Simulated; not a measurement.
Crystal: ZnNi.

```xyz
2
Lattice="2.7542 0.0000 0.0000 0.0000 2.7542 0.0000 0.0000 0.0000 3.2140" Properties=species:S:1:pos:R:3 pbc="T T T"
Zn    1.3771    1.3771    1.6070
Ni    0.0000    0.0000    0.0000
```

Base run:

| Quantity | Value |
| --- | --- |
| Program | unnamed code |
| Functional | PBE |
| Potentials or basis | built-in PAW |
| Cutoff | 420 eV (not typed: the program's choice for these potentials) |
| k mesh | 8 × 8 × 7 |
| Occupations | fermi-dirac, width 0.05 eV |
| Spin | collinear spin, ferromagnetic start |
| Starting moments | [0.0, 0.2] μB |
| Fixed moment | 0.2 μB |

Its results: pressure -1.2 GPa; site moments Zn +0.01; Ni +0.16 μB.

Question: The run is repeated on the same cell with these changes: fixed moment from 0.2 μB to 1.5 μB; moments at the start from [0.0, 0.2] to [0.0, 1.5]. What comes out?

Answer: Pressure 6.8 GPa; site moments Zn +0.13; Ni +1.13 μB.

Caveats: the total moment is fixed, so each spin has its own Fermi level; the thresholds are loose for stress.

Cost: two timed runs behind this (PBE single point; inputs of 2 atoms) needed 1.9 s of wall time each, on 2 threads of AMD EPYC 7R13 (Zen 3). The hosts were shared with other jobs. The program was a development build.
